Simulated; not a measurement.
The system is MgO2.

```xyz
12
Lattice="4.8286 0.0000 0.0000 0.0000 4.8286 0.0000 0.0000 0.0000 4.8286" Properties=species:S:1:pos:R:3 pbc="T T T"
Mg    0.0000    0.0000    0.0000
Mg    2.4143    0.0000    2.4143
Mg    2.4143    2.4143    0.0000
Mg    0.0000    2.4143    2.4143
O     2.8461    4.3968    0.4318
O     4.3968    0.4318    2.8461
O     0.4318    2.8461    4.3968
O     1.9825    1.9825    1.9825
O     2.8461    2.8461    2.8461
O     4.3968    1.9825    0.4318
O     0.4318    4.3968    1.9825
O     1.9825    0.4318    4.3968
```

The cell is a database's computed one.

* Program: an electronic-structure code
* Task: relaxation of cell and atoms
* Functional: RPBE
* Potentials or basis: built-in PAW
* Cutoff: 420 eV (not typed: the program's choice for these potentials)
* k mesh: 6 × 6 × 6
* Occupations: fermi-dirac, width 0.05 eV
* Spin: no spin polarisation

At the start: volume 9.38 Å³/atom.

Problem. Where does the relaxation end?

Solution. It ends after 8 steps and the volume is 10.14 Å³/atom (+8.1 %); space group Pa-3 (No. 205, to 0.05 Å).

Step by step:
| step | energy change (eV) | largest force (eV/Å) | volume (Å³) |
| --- | --- | --- | --- |
| 1 | 0.0000 | 0.0076 | 112.58 |
| 2 | -0.1736 | 0.0016 | 116.45 |
| 3 | -0.2271 | 0.0091 | 120.56 |
| 4 | -0.2260 | 0.0038 | 120.91 |
| 5 | -0.2830 | 0.0015 | 120.91 |
| 6 | -0.2818 | 0.0036 | 121.65 |
| 7 | -0.2814 | 0.0014 | 121.72 |
| 8 | -0.2847 | 0.0015 | 121.72 |

Final structure:
```xyz
12
Lattice="4.9559 0.0000 0.0000 0.0000 4.9559 0.0000 0.0000 0.0000 4.9559" Properties=species:S:1:pos:R:3 pbc="T T T"
Mg    0.0000    0.0000    0.0000
Mg    2.4780    0.0000    2.4780
Mg    2.4780    2.4780    0.0000
Mg    0.0000    2.4780    2.4780
O     2.9147    4.5192    0.4367
O     4.5192    0.4367    2.9147
O     0.4367    2.9147    4.5192
O     2.0413    2.0413    2.0413
O     2.9147    2.9147    2.9147
O     4.5192    2.0413    0.4367
O     0.4367    4.5192    2.0413
O     2.0413    0.4367    4.5192
```

Caveat: the plane-wave basis is chosen anew once the cell has moved, so the energies of steps on either side of that aren't comparable; the pressure holds a Pulay correction of +0.7 GPa for the finite cutoff; the PAW data sets come from PBE, with cores solved anew for the run's functional, which leaves a small shift of forces and pressure.

Time and hardware: the RPBE cell relaxation behind this (12 atoms in its input) took 9.4 s of wall time on 2 threads of AMD EPYC 9R45 (Zen 5), with a peak memory of 0.53 GiB. The command was `dft run input.yaml --threads 2 --pin off --max-ram 5120MiB --backend cpu --events-out ev --progress --plain --runs-dir out`. The host was shared, so the time is rough. The program was a development build.
